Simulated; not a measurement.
Crystal: TiSi.

```
Ti Si
1.0
     1.81618   -2.11762    0.00000
     1.81618    2.11762    0.00000
     0.00000    0.00000    3.80393
Ti Si
1 1
Direct
  0.50000 0.50000 0.00000
  0.00000 0.00000 0.50000
```

The cell comes from a database or a generator and needn't be the stable form of this composition.

Base run:

```yaml
Program: an electronic-structure code
Functional: PBEsol
Potentials_or_basis: all-electron LAPW, scalar-relativistic
Cutoff: 239 eV (chosen from the basis error)
Basis_error_allowed: 0.001 eV/atom
k_mesh: 10 × 10 × 7
Occupations: fermi-dirac, width 0.05 eV
Spin: no spin polarisation
```

Its results: pressure -4.3 GPa.

**Question.** The run is repeated on the same cell with these changes: functional from PBEsol to PBE. What comes out?

**Answer.** Pressure 0.0 GPa.

PBE binds less tightly than PBEsol, so the same cell stands under more pressure.

Time and hardware: two timed runs behind this (inputs of 2 atoms) took 12 s of wall time each, on one thread of Intel Xeon Platinum 8488C (Sapphire Rapids). The hosts were shared, so the times are rough. The program was a development build.
